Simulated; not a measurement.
# Rb3Bi: further runs on the relaxed cell

An exercise on one series of results from a longer session: the logs are not shown, and one member is left open.

Computed with an electronic-structure code (DFT PBE, scalar-relativistic, plane waves, PAW, unless a step's input says otherwise).

## The structure to begin with

The structure is hexagonal, space group P6_3/mmc (No. 194). Conventional cell: a = 6.538 Å, b = 6.538 Å, c = 11.594 Å, α = 90.00°, β = 90.00°, γ = 120.00°. Rb (site symmetry 3m) has 4 Bi at 3.83 to 4.26 Å and 7 Rb at 3.94 to 4.26 Å as nearest neighbours. Rb (site symmetry -6m2) has 3 Bi at 3.77 Å and 6 Rb at 4.26 Å as nearest neighbours. Around Bi (site symmetry -6m2) lie 11 Rb at 3.77 to 4.26 Å.

Structure file:

```
CELL_PARAMETERS angstrom
6.53821 0.00000 0.00000
-3.26911 5.66226 0.00000
0.00000 0.00000 11.59402
ATOMIC_POSITIONS crystal
Rb 0.33333 0.66667 0.91974
Rb 0.66667 0.33333 0.41974
Rb 0.00000 0.00000 0.25000
Rb 0.66667 0.33333 0.08026
Rb 0.00000 0.00000 0.75000
Rb 0.33333 0.66667 0.58026
Bi 0.66667 0.33333 0.75000
Bi 0.33333 0.66667 0.25000
```

It goes back to an entry of the Materials Project, which need not be the stable form.

This cell was relaxed beforehand with the same method: volume 53.65 Å³/atom, gap on the mesh none (metal).

Set-up of the first run:

Contents of input.yaml:

```yaml
crystal:
  lattice:
    - [6.5382128937, 0.0, 0.0]
    - [-3.2691064469, 5.6622584613, 0.0]
    - [0.0, 0.0, 11.5940198429]
  atoms:
    - { symbol: Rb, position: [0.3333333333, 0.6666666667, 0.9197405212] }
    - { symbol: Rb, position: [0.6666666667, 0.3333333333, 0.4197405212] }
    - { symbol: Rb, position: [0.0, 0.0, 0.25] }
    - { symbol: Rb, position: [0.6666666667, 0.3333333333, 0.0802594788] }
    - { symbol: Rb, position: [0.0, 0.0, 0.75] }
    - { symbol: Rb, position: [0.3333333333, 0.6666666667, 0.5802594788] }
    - { symbol: Bi, position: [0.6666666667, 0.3333333333, 0.75] }
    - { symbol: Bi, position: [0.3333333333, 0.6666666667, 0.25] }
basis:
  ecutwfc: 420
kpoints:
  mp_grid: { grid: [6, 6, 4] }
hamiltonian:
  xc: pbesol
scf:
  occupations: { method: gaussian, width: 0.1 }
output:
  forces: true
  stress: true
  eigenvalues: true
relax:
  adjacent_minimum: "off"
  f_tol: 0.005
  max_steps: 50
  cell: { stress_tol: 0.05 }
```

Launch:

```bash
> dft run input.yaml --threads 4 --pin off --max-ram 10240MiB --backend cpu --events-out ev --progress --plain --runs-dir out
```

Among the steps run: The cell under PBEsol; Relaxing with PBE+D3(BJ); Relaxing with LDA.

One of the session's tables, all rows but one given; the rest of the session is left out.

It belongs to the step «Relaxed cells side by side». 

| functional | a (Å) | b (Å) | c (Å) | volume (Å³/atom) |
| --- | --- | --- | --- | --- |
| PBE | 6.538 | 6.538 | 11.594 | 53.65 |
| PBEsol | 6.396 | 6.396 | 11.321 | 50.13 |
| PBE+D3(BJ) | ? | ? | ? | ? |
| LDA | 6.247 | 6.247 | 11.034 | 46.61 |

Q: Estimate the row for PBE+D3(BJ) from the others.

The run gave: a (Å): 6.411; b (Å): 6.411; c (Å): 11.334; volume (Å³/atom): 50.43. In the column «a (Å)» it lies between PBEsol (6.396) and PBE (6.538).

Wall times with 8 atoms in the input, where recorded: PBE cell relaxation, 28 s; PBEsol cell relaxation, 32 s; PBE+D3(BJ) cell relaxation, 32 s; LDA cell relaxation, 35 s. They ran on 4 threads of Arm Neoverse V2. The times give a sense of scale, and aren't a controlled comparison. The hosts were shared, and the program was a development build.
